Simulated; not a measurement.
**Where the states of LiPd lie**

```xyz
2
Lattice="2.9860 0.0000 0.0000 0.0000 2.9860 0.0000 0.0000 0.0000 2.9860" Properties=species:S:1:pos:R:3 pbc="T T T"
Li    0.0000    0.0000    0.0000
Pd    1.4930    1.4930    1.4930
```

The cell is COD entry 1538004, as deposited and not checked against the literature; nothing was relaxed.

Spin polarisation is left out, and whether a magnetic state lies lower isn't shown here.

These are results of an electronic-structure code, DFT, PBE, all-electron LAPW, scalar-relativistic, not measurements.

Numerical set-up: a Γ-centred 14×14×14 k mesh, Fermi–Dirac smearing of 0.05 eV, basis error target 0.25 meV/atom, no spin polarisation.

States per eV and cell, averaged over 0.6 eV, from -5.2 to 6.0 eV, with energies (bin centres) from the Fermi level; empty bins are left out. The partial columns, the largest 2 alone, are projections on Löwdin-orthogonalised atomic shells (those that the program's projection atoms carry: the occupied ones and, for some elements, an empty d or f shell; other empty shells have no column), summed over atoms of an element. Weights on diffuse s and p shells depend on that basis and aren't pure angular character.

```json
{"E (eV)": "-5.0", "total": "0.09", "Pd 4d": "0.00", "Li 2s": "0.08"}
{"E (eV)": "-4.4", "total": "0.29", "Pd 4d": "0.04", "Li 2s": "0.23"}
{"E (eV)": "-3.8", "total": "0.70", "Pd 4d": "0.33", "Li 2s": "0.30"}
{"E (eV)": "-3.2", "total": "3.22", "Pd 4d": "2.80", "Li 2s": "0.31"}
{"E (eV)": "-2.6", "total": "3.89", "Pd 4d": "3.69", "Li 2s": "0.11"}
{"E (eV)": "-2.0", "total": "3.27", "Pd 4d": "3.13", "Li 2s": "0.08"}
{"E (eV)": "-1.4", "total": "3.76", "Pd 4d": "3.59", "Li 2s": "0.12"}
{"E (eV)": "-0.8", "total": "2.35", "Pd 4d": "2.09", "Li 2s": "0.21"}
{"E (eV)": "-0.2", "total": "0.86", "Pd 4d": "0.52", "Li 2s": "0.28"}
{"E (eV)": "0.4", "total": "0.45", "Pd 4d": "0.09", "Li 2s": "0.29"}
{"E (eV)": "1.0", "total": "0.40", "Pd 4d": "0.05", "Li 2s": "0.22"}
{"E (eV)": "1.6", "total": "0.56", "Pd 4d": "0.08", "Li 2s": "0.12"}
{"E (eV)": "2.2", "total": "0.62", "Pd 4d": "0.07", "Li 2s": "0.10"}
{"E (eV)": "2.8", "total": "0.56", "Pd 4d": "0.04", "Li 2s": "0.09"}
{"E (eV)": "3.4", "total": "0.52", "Pd 4d": "0.03", "Li 2s": "0.06"}
{"E (eV)": "4.0", "total": "0.48", "Pd 4d": "0.02", "Li 2s": "0.04"}
{"E (eV)": "4.6", "total": "0.42", "Pd 4d": "0.01", "Li 2s": "0.02"}
{"E (eV)": "5.2", "total": "0.35", "Pd 4d": "0.01", "Li 2s": "0.01"}
{"E (eV)": "5.8", "total": "0.26", "Pd 4d": "0.00", "Li 2s": "0.00"}
```

(1) Where is the centre of the filled Pd 4d states between -14 eV and the top of the filled states?

Results:

(1) -2.04 eV from the Fermi level.

Cost: the run behind this (2 atoms in its input) needed 25 s of wall time on one thread (processor not recorded). The program was a development build.
